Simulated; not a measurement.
A 5-atom cell of Lu₂CCl₂ (R-3m) from a materials database, relaxed with r2SCAN+rVV10, was run under altered settings. All numbers are computed, without spin polarisation but where a row says otherwise.

```xyz
5
Lattice="1.7888 1.0328 9.0336 -1.7888 1.0328 9.0336 0.0000 -2.0655 9.0336" Properties=species:S:1:pos:R:3 pbc="T T T"
Lu    0.0000    0.0000    3.2274
Lu    0.0000    0.0000   23.8735
C     0.0000    0.0000   13.5505
Cl    0.0000    0.0000   19.5741
Cl    0.0000    0.0000    7.5268
```

The base run's other keys:
```yaml
kpoints:
  mp_grid: { grid: [4, 4, 4] }
hamiltonian:
  xc: hse06
scf:
  occupations: { method: fixed }
  n_extra_bands: 5
```

It takes 21 iterations with 1951 plane waves at 420 eV and 13 k points, and leaves a mean stress of +2.66 GPa. The gap over this mesh is 1.705 eV. It ran on 4 threads of Arm Neoverse N1 (shared host).

Outcomes, with energy and stress as changes against the base:
```tsv
setting	outcome	ΔF (meV/atom)	Δ mean stress (GPa)	gap on the mesh (eV)	iterations	wall time
PBE hybrid, exx coeff 0.5, unscreened	converged	–	-0.4	4.030	25	64 s
scf.occupations: gaussian 0.2	converged	0.0	0.0	1.705	22	59 s
```
A dash marks a value that wasn't obtained or can't be compared. Stress is positive in compression. The base took 61 s.

- PBE hybrid, exx coeff 0.5, unscreened. That is 50 % exact exchange, at all ranges, against HSE06's 25 % screened at 0.208 1/Å. The mean stress moves by -0.4 GPa and the gap on the mesh by +2.325 eV (to 4.030). Totals of different functionals aren't comparable.

Within 1 meV an atom, 0.1 GPa and 0.005 eV of the base stay: scf.occupations: gaussian 0.2.

Spin-orbit coupling is left out.

The stress of a hybrid is loosely converged in these runs.
